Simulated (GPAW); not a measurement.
# CdO (Monteponite) (Fm-3m) in GPAW: further runs

One crystal, CdO (Monteponite), is run at these levels: PBE; tasks: single point.

Everything below comes from runs of GPAW 26.7.0. Logs are shortened: lines on timing, memory, paths and dates and some standing lists are left out, and cuts for length are marked. The log counts tension as positive stress, the text compression.

### Step 1. The crystal as given

It takes space group Fm-3m (No. 225, cubic). Conventional cell: a = 4.699 Å, b = 4.699 Å, c = 4.699 Å, α = 90.00°, β = 90.00°, γ = 90.00°. Cd (site symmetry m-3m) is surrounded by 6 O at 2.35 Å. Around O (site symmetry m-3m) lie 6 Cd at 2.35 Å.

### Step 2. Single point, PBE

Input file run.py:

```python
from ase import Atoms
from ase.dft.bandgap import bandgap
from ase.io import write
from ase.units import GPa
from gpaw import GPAW, PW

atoms = Atoms(['Cd', 'O'],
              cell=[[0.0, 2.3495, 2.3495],
                    [2.3495, 0.0, 2.3495],
                    [2.3495, 2.3495, 0.0]],
              scaled_positions=[[0.0, 0.0, 0.0],
                                [0.5, 0.5, 0.5]],
              pbc=True)

calc = GPAW(mode=PW(900),
            xc='PBE',
            kpts={'size': (8, 8, 8), 'gamma': True},
            occupations={'name': 'fermi-dirac', 'width': 0.05},
            nbands=18,
            convergence={'density': 1e-05, 'energy': 1e-05},
            maxiter=75,
            txt='gpaw.txt')
atoms.calc = calc
energy = atoms.get_potential_energy()
forces = atoms.get_forces()
stress = atoms.get_stress()
calc.write('gs.gpw')
write('result.traj', atoms)
print(f'Energy: {energy:.6f} eV')
print('Forces (eV/A):')
print(forces.round(4))
print('Stress (GPa):', (stress / GPa).round(3))
print('Fermi level:', round(calc.get_fermi_level(), 4), 'eV')
print(f'Gap: {bandgap(calc)[0]:.4f} eV, direct: {bandgap(calc, direct=True)[0]:.4f} eV')
```

Potentials or basis: GPAW PAW data sets (gpaw-data 1.2.1), pw.

Launch:

```sh
OMP_NUM_THREADS=1 python run.py
```

gpaw.txt:

```text
__  _  _
 | _ |_)|_||  |
 |__||  | ||/\| - 26.7.0

Input parameters:
  mode=PW(ecut=900.0000000000001),
  convergence={'density': 1e-05, 'energy': 1e-05},
  kpts=MonkhorstPack(size=(8, 8, 8), gamma=True),
  maxiter=75,
  nbands=18,
  occupations=Occupations(name='fermi-dirac', width=0.05),
  xc=XC(name='PBE')

Diagonalizing LCAO Hamiltonian
Converting LCAO to pw mode

               O

       Cd

Atoms  # Å, Bohr magnetons
|   | symbol |        x |        y |        z |    initial magnetic moments |
|---|--------|----------|----------|----------|-----------------------------|
| 0 |     Cd | 0.000000 | 0.000000 | 0.000000 | ( 0.0000,  0.0000,  0.0000) |
| 1 |      O | 2.349500 | 2.349500 | 2.349500 | ( 0.0000,  0.0000,  0.0000) |

Unit cell  # Å
| periodic |        x |        y |        z |  lengths |    angles |
|----------|----------|----------|----------|----------|-----------|
|      yes | 0.000000 | 2.349500 | 2.349500 | 3.322695 | 60.000000 |
|      yes | 2.349500 | 0.000000 | 2.349500 | 3.322695 | 60.000000 |
|      yes | 2.349500 | 2.349500 | 0.000000 | 3.322695 | 60.000000 |

Number of symmetries: 48
Symmetry operations  # r_c * U_cc + t_c -> r_c
|    | kind |            matrix            |
|----|------|------------------------------|
|  0 |  σ   |  1, 0, 0,  1, 0,-1,  1,-1, 0 |
|  1 |  C2  |  1, 0, 0,  1,-1, 0,  1, 0,-1 |
|  2 |  E   |  1, 0, 0,  0, 1, 0,  0, 0, 1 |
|  3 |  σ   |  1, 0, 0,  0, 0, 1,  0, 1, 0 |
|  4 |  C4  |  1, 0,-1,  1, 0, 0,  1,-1, 0 |
|  5 |  S6  |  1, 0,-1,  1,-1, 0,  1, 0, 0 |
|  6 |  σ   |  1, 0,-1,  0, 1,-1,  0, 0,-1 |
|  7 |  C3  |  1, 0,-1,  0, 0,-1,  0, 1,-1 |
|  8 |  S6  |  1,-1, 0,  1, 0, 0,  1, 0,-1 |
|  9 |  C4  |  1,-1, 0,  1, 0,-1,  1, 0, 0 |
| 10 |  C3  |  1,-1, 0,  0,-1, 1,  0,-1, 0 |
| 11 |  σ   |  1,-1, 0,  0,-1, 0,  0,-1, 1 |
| 12 |  σ   |  0, 1, 0,  1, 0, 0,  0, 0, 1 |
| 13 |  C4  |  0, 1, 0,  0, 1,-1, -1, 1, 0 |
| 14 |  C3  |  0, 1, 0,  0, 0, 1,  1, 0, 0 |
| 15 |  S6  |  0, 1, 0, -1, 1, 0,  0, 1,-1 |
| 16 |  C2  |  0, 1,-1,  1, 0,-1,  0, 0,-1 |
| 17 |  σ   |  0, 1,-1,  0, 1, 0, -1, 1, 0 |
| 18 |  S4  |  0, 1,-1,  0, 0,-1,  1, 0,-1 |
| 19 |  C4  |  0, 1,-1, -1, 1, 0,  0, 1, 0 |
| 20 |  C3  |  0, 0, 1,  1, 0, 0,  0, 1, 0 |
| 21 |  σ   |  0, 0, 1,  0, 1, 0,  1, 0, 0 |
| 22 |  S6  |  0, 0, 1,  0,-1, 1, -1, 0, 1 |
| 23 |  C4  |  0, 0, 1, -1, 0, 1,  0,-1, 1 |
| 24 |  S4  |  0, 0,-1,  1, 0,-1,  0, 1,-1 |
| 25 |  C3  |  0, 0,-1,  0, 1,-1,  1, 0,-1 |
| 26 |  C2  |  0, 0,-1,  0,-1, 0, -1, 0, 0 |
| 27 |  S6  |  0, 0,-1, -1, 0, 0,  0,-1, 0 |
| 28 |  S4  |  0,-1, 1,  1,-1, 0,  0,-1, 0 |
| 29 |  C4  |  0,-1, 1,  0, 0, 1, -1, 0, 1 |
| 30 |  C2  |  0,-1, 1,  0,-1, 0,  1,-1, 0 |
| 31 |  σ   |  0,-1, 1, -1, 0, 1,  0, 0, 1 |
| 32 |  C3  |  0,-1, 0,  1,-1, 0,  0,-1, 1 |
| 33 |  S6  |  0,-1, 0,  0, 0,-1, -1, 0, 0 |
| 34 |  S4  |  0,-1, 0,  0,-1, 1,  1,-1, 0 |
| 35 |  C2  |  0,-1, 0, -1, 0, 0,  0, 0,-1 |
| 36 |  C2  | -1, 1, 0,  0, 1, 0,  0, 1,-1 |
| 37 |  S6  | -1, 1, 0,  0, 1,-1,  0, 1, 0 |
| 38 |  S4  | -1, 1, 0, -1, 0, 1, -1, 0, 0 |
| 39 |  C3  | -1, 1, 0, -1, 0, 0, -1, 0, 1 |
| 40 |  S6  | -1, 0, 1,  0, 0, 1,  0,-1, 1 |
| 41 |  C2  | -1, 0, 1,  0,-1, 1,  0, 0, 1 |
| 42 |  C3  | -1, 0, 1, -1, 1, 0, -1, 0, 0 |
| 43 |  S4  | -1, 0, 1, -1, 0, 0, -1, 1, 0 |
| 44 |  C2  | -1, 0, 0,  0, 0,-1,  0,-1, 0 |
| 45 |  i   | -1, 0, 0,  0,-1, 0,  0, 0,-1 |
| 46 |  σ   | -1, 0, 0, -1, 1, 0, -1, 0, 1 |
| 47 |  C2  | -1, 0, 0, -1, 0, 1, -1, 1, 0 |

BZ-sampling:
  Number of BZ points: 512
  Number of IBZ points: 29

  Monkhorst-Pack size: [8, 8, 8]
  Monkhorst-Pack shift: [0.0625, 0.0625, 0.0625]

K-points  # in reciprocal-cell coordinates
|     |                                coordinates |     weight |
|-----|--------------------------------------------|------------|
|   0 | (  0.00000000,   0.00000000,   0.00000000) | 0.00195312 |
|   1 | (  0.12500000,   0.12500000,   0.00000000) | 0.01171875 |
|   2 | (  0.12500000,   0.12500000,   0.12500000) | 0.01562500 |
|   3 | (  0.25000000,   0.12500000,   0.12500000) | 0.02343750 |
|   4 | (  0.25000000,   0.25000000,   0.00000000) | 0.01171875 |
|   5 | (  0.25000000,   0.25000000,   0.12500000) | 0.04687500 |
|   6 | (  0.25000000,   0.25000000,   0.25000000) | 0.01562500 |
|   7 | (  0.37500000,   0.25000000,  -0.37500000) | 0.04687500 |
|   8 | (  0.37500000,   0.25000000,   0.12500000) | 0.04687500 |
|   9 | (  0.37500000,   0.25000000,   0.25000000) | 0.04687500 |
| ... |                                            |            |
|  28 | (  0.50000000,   0.50000000,   0.50000000) | 0.00781250 |

Plane wave coefficients: 1639
Cutoff: 900.0000000000001 eV

Spin-components: 1 (collinear spins)
Bands:           18
Projectors:      11
Spin-degeneracy: 2
Datatype:        complex128

Parallelization:
  kpt:    1
  domain: 1
  band:   1

Density:
  Valence electrons: 18.0
  Components: 1
  Grid points: [24 24 24]
  Charge: 0.0  # |e|

Potential:
  Grid points: [24 24 24]

species:
  Cd:
    name:    Cadmium
    Z:       48.0
    valence: 12
    core:    36
    charge:  0.0  # [|e|]
    compensation charges:
      type: gauss
      rc: 0.38  # [Å]
      lmax: 2
    cutoffs:
      filter: 2.12  # [Å]
      core: 2.62  # [Å]
    projectors
    | kind |    occ | energy [eV] | rcut [Å] |
    |------|--------|-------------|----------|
    |   5s |  2.000 |      -5.655 |    1.191 |
    |   5p |  0.000 |      -1.186 |    1.228 |
    |   4d | 10.000 |     -11.739 |    1.164 |
    |    s |        |      21.556 |    1.191 |
    |    p |        |      26.026 |    1.228 |
    |    d |        |      15.473 |    1.164 |

    Using partial waves for Cd as LCAO basis

  O:
    name:    Oxygen
    Z:       8.0
    valence: 6
    core:    2
    charge:  0.0  # [|e|]
    compensation charges:
      type: gauss
      rc: 0.21  # [Å]
      lmax: 2
    cutoffs:
      filter: 1.17  # [Å]
      core: 0.83  # [Å]
    projectors
    | kind |    occ | energy [eV] | rcut [Å] |
    |------|--------|-------------|----------|
    |   2s |  2.000 |     -23.961 |    0.688 |
    |   2p |  4.000 |      -9.029 |    0.598 |
    |    s |        |       3.251 |    0.688 |
    |    p |        |      18.182 |    0.598 |
    |    d |        |       0.000 |    0.619 |

    Using partial waves for O as LCAO basis

Reference energy: -154213.970638  # eV

eigensolver:
  PPCG
  Converge bands: occupied
  niter=2

density mixing:
  MSR1-Mixer
  Pratt-step length: 0.05
  Maximum mixing coefficient: 0.75
  Old densities: 10
  SVD Regularization: 0.005
  Good broyden scale: 1.0
  Trust region scale: 1.0
  Backstep threshold: 4.0
  History deletion threshold: 6.0
  Fourier metric: weight=20.0, sigma=0.015

occupation numbers:
  Fermi-Dirac:
    width: 0.0500  # eV

poisson solver:
  ecut: 7200.000000000001  # eV

xc functional:
  name: PBE with 2 nearest neighbor stencil

convergence criteria:
- Maximum integral of absolute [dens]ity change: 1e-05 electrons / valence electron
- Maximum [total energy] change in last 3 cyles: 1e-05 eV / valence electron
- Maximum integral of absolute [eigenst]ate change: 4e-08 eV^2 / valence electron
maximum number of iterations: 75

SCF iterations
|iter     | |      energy | eigst |  dens |
|---------|-|-------------|-------|-------|
|iter:   1| |   -9.912155 | -0.45 |       |
|iter:   2| |   -9.372996 | -2.17 | -0.95 |
|iter:   3| |   -8.168682 | -1.09 | -1.01 |
|iter:   4| |   -8.154909 | -3.33 | -1.51 |
|iter:   5| |   -8.149979 | -3.47 | -1.75 |
|iter:   6| |   -8.150035 | -5.29 | -2.95 |
|iter:   7| |   -8.150049c| -6.32 | -3.34 |
|iter:   8| |   -8.150049c| -8.28c| -4.34 |
|iter:   9| |   -8.150049c| -8.02c| -4.95 |
|iter:  10| |   -8.150049c| -9.28c| -5.95c|

Converged in 10 steps
Energy contributions relative to reference atoms: (reference = -154213.970638)

Energy contributions:
  Kinetic:          29.101750
  Coulomb:         -25.781050
  Zero:              0.202151
  External:          0.000000
  Xc:              -11.672438
  Entropy:          -0.000925
  Spinorbit:         0.000000
  ----------------------------
  Free energy:      -8.150512
  Extrapolated:     -8.150049

dipole moment: (-15.257966, -15.257966, -15.257966)  # |e|*Ang

Fermi level: 6.548
Eigenvalues  # (at kpt = [0.000, 0.000, 0.000])
| band index |      eig [eV] | occ [0-2] |
|------------|---------------|-----------|
|          0 |       -10.960 |     2.000 |
|        ... |               |           |
|          2 |        -0.243 |     2.000 |
|          3 |        -0.243 |     2.000 |
|          4 |         0.054 |     2.000 |
|          5 |         0.054 |     2.000 |
|          6 |         5.004 |     2.000 |
|          7 |         5.004 |     2.000 |
|          8 |         5.004 |     2.000 |
|          9 |         5.978 |     2.000 |
|         10 |        20.996 |     0.000 |
|         11 |        23.415 |     0.000 |
|         12 |        23.415 |     0.000 |
|         13 |        23.415 |     0.000 |
|         14 |        24.532 |     0.000 |
|         15 |        24.532 |     0.000 |
|         16 |        24.532 |     0.000 |
|         17 |        29.627 |     0.000 |

No gap
No difference between direct/indirect transitions

Forces  # eV/Ang
|        x |       y |        z |
|----------|---------|----------|
|  0.00000 | 0.00000 | -0.00000 |  # Cd   0
| -0.00000 | 0.00000 |  0.00000 |  # O    1

Stress tensor  # eV/Ang^3
|         x |         y |         z |
|-----------|-----------|-----------|
| -0.035311 | -0.000000 |  0.000000 |
| -0.000000 | -0.035311 | -0.000000 |
|  0.000000 | -0.000000 | -0.035311 |

# Writing to gs.gpw (mode='')
```

Run time: 14 s. Hardware: 1 thread of Arm Neoverse V2, shared host; peak memory 0.16 GiB.

What came out:

- Free energy: -8.1505 eV
- Pressure: 5.7 GPa
- Band gap on the k mesh: none (metal or under the smearing width)

Caveat: this crystal is a semiconductor, whose small gap the functional closes, so the metal is an error of the method.

### Step 3. Single point, PBE

Input file run.py:

```python
from ase.dft.bandgap import bandgap
from ase.io import read, write
from ase.units import GPa
from gpaw import GPAW, PW

atoms = read('CdO.cif')

calc = GPAW(mode=PW(340),
            xc='PBE',
            kpts={'size': (8, 8, 8), 'gamma': True},
            occupations={'name': 'fermi-dirac', 'width': 0.05},
            nbands=18,
            convergence={'density': 1e-05, 'energy': 1e-05},
            maxiter=80,
            txt='gpaw.txt')
atoms.calc = calc
energy = atoms.get_potential_energy()
forces = atoms.get_forces()
stress = atoms.get_stress()
calc.write('gs.gpw')
write('result.traj', atoms)
print(f'Energy: {energy:.6f} eV')
print('Forces (eV/A):')
print(forces.round(4))
print('Stress (GPa):', (stress / GPa).round(3))
print('Fermi level:', round(calc.get_fermi_level(), 4), 'eV')
print(f'Gap: {bandgap(calc)[0]:.4f} eV, direct: {bandgap(calc, direct=True)[0]:.4f} eV')
```

Input file CdO.cif:

```cif
data_CdO
_cell_length_a 3.32269476
_cell_length_b 3.32269476
_cell_length_c 3.32269476
_cell_angle_alpha 60.00000000
_cell_angle_beta 60.00000000
_cell_angle_gamma 60.00000000
_space_group_name_H-M_alt 'P1'
_space_group_name_Hall 'P 1'
_space_group_IT_number 1
loop_
_space_group_symop_operation_xyz
'x,y,z'
loop_
_atom_site_label
_atom_site_type_symbol
_atom_site_symmetry_multiplicity
_atom_site_Wyckoff_symbol
_atom_site_fract_x
_atom_site_fract_y
_atom_site_fract_z
_atom_site_occupancy
Cd1 Cd 1 a 0.0000000000 0.0000000000 0.0000000000 1
O1 O 1 a 0.5000000000 0.5000000000 0.5000000000 1
```

Potentials or basis: GPAW PAW data sets (gpaw-data 1.2.1), pw.

Launch:

```sh
OMP_NUM_THREADS=1 python run.py
```

It took 4.7 s on 1 thread of Arm Neoverse V2, shared host; peak memory 0.13 GiB.

The run converged, but some of its settings lie outside the range that counts as converged, so its numbers aren't taken as properties of the crystal.

Results:

| Quantity | Value |
| --- | --- |
| Free energy | -3.6426 eV |
| Pressure | -76.5 GPa |
| Band gap on the k mesh | none (metal or under the smearing width) |

Caveat: the cutoff is short for stress and forces, so pressures can be off by a GPa or more; the pressure on the cell as given is tens of GPa; this crystal is a semiconductor, whose small gap the functional closes, so the metal is an error of the method.

### Step 4. Single point, PBE (strain = -0.04)

Changes to run.py since step 3:

```diff
@@ -5,7 +5,7 @@
 
-atoms = read('CdO.cif')
+atoms = read('CdO.xyz')
 
-calc = GPAW(mode=PW(340),
+calc = GPAW(mode=PW(800),
             xc='PBE',
-            kpts={'size': (8, 8, 8), 'gamma': True},
+            kpts={'size': (10, 10, 10), 'gamma': True},
             occupations={'name': 'fermi-dirac', 'width': 0.05},
@@ -13,3 +13,3 @@
             convergence={'density': 1e-05, 'energy': 1e-05},
-            maxiter=80,
+            maxiter=150,
             txt='gpaw.txt')
```

Input file CdO.xyz:

```xyz
2
Lattice="0.0000000000 2.3495000000 2.2555200000 2.3495000000 0.0000000000 2.2555200000 2.3495000000 2.3495000000 0.0000000000" Properties=species:S:1:pos:R:3 pbc="T T T"
Cd     0.0000000000      0.0000000000      0.0000000000
O      2.3495000000      2.3495000000      2.2555200000
```

Launch:

```sh
OMP_NUM_THREADS=1 python run.py
```

It took 55 s on 1 thread of Arm Neoverse V1, shared host; peak memory 0.2 GiB.

The run converged. Its results:

```yaml
Free_energy: -8.0778 eV
Pressure: 12.9 GPa
Band_gap_on_the_k_mesh: none (metal or under the smearing width)
```

Stress tensor (GPa, compression positive):
```
10.81  0.00  0.00
 0.00 10.81  0.00
 0.00  0.00 17.00
```

Levels at points of the mesh, in eV from the Fermi level:
| k point | band 5 | band 6 | band 7 | band 8 | band 9 | band 10 | band 11 | band 12 | band 13 | band 14 |
| --- | --- | --- | --- | --- | --- | --- | --- | --- | --- | --- |
| (0.00, 0.00, 0.00) | -6.69 | -6.59 | -1.93 | -1.75 | -1.75 | -0.56 | 14.40 | 17.06 | 17.08 | 17.08 |
| (0.50, 0.00, 0.50) | -6.15 | -5.84 | -4.92 | -2.93 | -2.63 | 3.82 | 8.29 | 11.35 | 13.26 | 13.79 |
| (0.50, 0.50, 0.00) | -6.18 | -5.75 | -4.88 | -2.87 | -2.87 | 3.90 | 8.69 | 10.83 | 13.11 | 13.11 |
| (0.50, 0.50, 0.50) | -6.39 | -6.31 | -4.10 | -0.34 | -0.10 | 4.17 | 7.38 | 11.40 | 12.23 | 17.92 |

Caveat: the density grid can change from cell to cell, which puts small steps into energies and stress.
